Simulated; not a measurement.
Structure: a 16-atom cell of PbCN2 (Pnma) from a materials database, at its r2SCAN+rVV10 minimum. The symmetry is Pnma (No. 62, orthorhombic); conventional cell a = 5.534 Å, b = 3.830 Å, c = 11.722 Å, 15.53 Å³ an atom. Pb has 5 N at 2.35–2.63 Å; C has 2 N at 1.22–1.24 Å; N has 1 C at 1.24 Å and 3 Pb at 2.35–2.63 Å; N has 1 C at 1.22 Å and 2 Pb at 2.57 Å.

```cif
data_structure
_symmetry_space_group_name_H-M 'P 1'
_symmetry_Int_Tables_number 1
_cell_length_a 5.5337
_cell_length_b 3.8301
_cell_length_c 11.7220
_cell_angle_alpha 90.000
_cell_angle_beta 90.000
_cell_angle_gamma 90.000
_cell_volume 248.44
loop_
_atom_site_label
_atom_site_type_symbol
_atom_site_fract_x
_atom_site_fract_y
_atom_site_fract_z
_atom_site_occupancy
Pb1 Pb 0.89020 0.25000 0.13770 1
Pb2 Pb 0.10980 0.75000 0.86230 1
Pb3 Pb 0.39020 0.25000 0.36230 1
Pb4 Pb 0.60980 0.75000 0.63770 1
C1 C 0.61852 0.25000 0.90047 1
C2 C 0.38148 0.75000 0.09953 1
C3 C 0.11852 0.25000 0.59953 1
C4 C 0.88148 0.75000 0.40047 1
N1 N 0.67248 0.75000 0.43929 1
N2 N 0.32752 0.25000 0.56071 1
N3 N 0.17248 0.75000 0.06071 1
N4 N 0.82752 0.25000 0.93929 1
N5 N 0.08115 0.75000 0.35733 1
N6 N 0.91885 0.25000 0.64267 1
N7 N 0.58115 0.75000 0.14267 1
N8 N 0.41885 0.25000 0.85733 1
```

3 runs of a plane-wave code on this cell differ in the functional (and in the settings that go with it). Levels are in eV from each run's valence top; v1 is the last filled band, c1 the first empty one.

Run A, mean stress +1.0 GPa (compression positive):
```tsv
point	v5	v3	v1	c1	c2	c3
Γ	-0.82	-0.74	-0.12	3.42	3.73	4.11
X	-1.77	-1.07	-0.21	2.40	2.40	3.03
S	-1.13	-0.10	-0.10	3.44	3.44	3.44
```

Run B, mean stress +0.5 GPa (compression positive):
```tsv
point	v5	v3	v1	c1	c2	c3
Γ	-1.01	-0.84	-0.09	4.61	5.00	5.38
X	-2.01	-1.28	-0.28	3.59	3.59	4.24
S	-1.32	-0.13	-0.13	4.64	4.64	4.64
```

Run C, mean stress +0.6 GPa (compression positive):
```tsv
point	v5	v3	v1	c1	c2	c3
Γ	-0.99	-0.83	-0.09	3.92	4.30	4.68
X	-1.98	-1.25	-0.26	2.91	2.91	3.55
S	-1.30	-0.13	-0.13	3.95	3.95	3.95
```

**Question.** Match the runs to r2SCAN, HSE06, PBE0.

**Answer.** A is r2SCAN, B is PBE0, C is HSE06. In order of the gap: r2SCAN 2.02, HSE06 2.51, PBE0 3.19 eV.

Calculated for a static, non-magnetic cell.

Spin-orbit coupling is left out; in compounds of Pb, Bi, Tl or Hg it can lower a gap by up to about 1 eV, split its edges or invert the bands.

The program warns that its thresholds are loose for a hybrid's stress.

The meshes of the hybrids are coarse, so their gaps aren't converged to the digits shown.

Timing: 6 timed runs behind this (inputs of 16 atoms) took 18 s to 5.2 min of wall time each (median 47 s), on one NVIDIA H100 GPU, with one thread of AMD EPYC 7R13 (Zen 3). For example: r2SCAN single point, 33 s; PBE band structure, 41 s; r2SCAN+rVV10 relaxation, 52 s; PBE0 single point, 3.1 min; HSE06 single point, 5.2 min. This isn't a like-for-like benchmark. The hosts were shared, and the program was a development build.
